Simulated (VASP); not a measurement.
A run of VASP 6.6.1:

File run.py:

```python
from ase.calculators.vasp import Vasp
from ase.filters import FrechetCellFilter
from ase.io import read
from ase.optimize import BFGS

atoms = read('KNbO3.cif', primitive_cell=True, subtrans_included=False)
calc = Vasp(
    directory='calc',
    xc='blyp',
    pp='PBE',
    setups='gw',
    prec='Accurate',
    encut=680,
    ediff=1e-06,
    ismear=-1,
    sigma=0.02,
    lreal=False,
    lasph=True,
    nelm=100,
    algo='Fast',
    isif=2,
    lwave=False,
    lcharg=False,
    lnoncollinear=True,
    lorbit=11,
    lsorbit=True,
    gga_compat=False,
    lmaxmix=4,
    kpts=[5, 5, 5],
    gamma=True,
)
atoms.calc = calc
opt = BFGS(FrechetCellFilter(atoms), trajectory='relax.traj')
converged = opt.run(fmax=0.02, steps=40)
print('converged:', converged)

print('energy (eV):', atoms.get_potential_energy())
print('free energy (eV):', atoms.get_potential_energy(force_consistent=True))
print('forces (eV/A):')
print(atoms.get_forces())
print('stress (eV/A^3, Voigt):', atoms.get_stress())
print('Fermi level (eV):', calc.get_fermi_level())
print('cell (A, degrees):', atoms.cell.cellpar())
print('volume (A^3):', atoms.get_volume())
print('scaled positions:')
print(atoms.get_scaled_positions())
```

Contents of KNbO3.cif:

```cif
data_KNbO3
_cell_length_a 4.02918278
_cell_length_b 4.02918278
_cell_length_c 4.02918278
_cell_angle_alpha 90.00000000
_cell_angle_beta 90.00000000
_cell_angle_gamma 90.00000000
_space_group_name_H-M_alt 'Pm-3m'
_space_group_name_Hall '-P 4 2 3'
_space_group_IT_number 221
loop_
_space_group_symop_operation_xyz
'x,y,z'
'-x,-y,-z'
'-y,x,z'
'y,-x,-z'
'-x,-y,z'
'x,y,-z'
'y,-x,z'
'-y,x,-z'
'x,-y,-z'
'-x,y,z'
'-y,-x,-z'
'y,x,z'
'-x,y,-z'
'x,-y,z'
'y,x,-z'
'-y,-x,z'
'z,x,y'
'-z,-x,-y'
'z,-y,x'
'-z,y,-x'
'z,-x,-y'
'-z,x,y'
'z,y,-x'
'-z,-y,x'
'-z,x,-y'
'z,-x,y'
'-z,-y,-x'
'z,y,x'
'-z,-x,y'
'z,x,-y'
'-z,y,x'
'z,-y,-x'
'y,z,x'
'-y,-z,-x'
'x,z,-y'
'-x,-z,y'
'-y,z,-x'
'y,-z,x'
'-x,z,y'
'x,-z,-y'
'-y,-z,x'
'y,z,-x'
'-x,-z,-y'
'x,z,y'
'y,-z,-x'
'-y,z,x'
'x,-z,y'
'-x,z,-y'
loop_
_atom_site_label
_atom_site_type_symbol
_atom_site_symmetry_multiplicity
_atom_site_Wyckoff_symbol
_atom_site_fract_x
_atom_site_fract_y
_atom_site_fract_z
_atom_site_occupancy
Nb1 Nb 1 b 0.5000000000 0.5000000000 0.5000000000 1
K1 K 1 a 0.0000000000 0.0000000000 0.0000000000 1
O1 O 3 c 0.5000000000 0.5000000000 0.0000000000 1
```

Potentials or basis: VASP PAW PBE potentials, release 64 (Nb_sv_GW, K_sv_GW, O_GW).

Launch:

```bash
$ python run.py
```

Hardware: 1 thread of AMD EPYC 9R45 (Zen 5) (shared host).

Task: Estimate the wall time of this run.

Result: Wall time 16 min on 1 thread of AMD EPYC 9R45 (Zen 5) (shared host), peak memory 0.49 GiB. Counts: scf iterations 20, k points 23, ion steps 3.
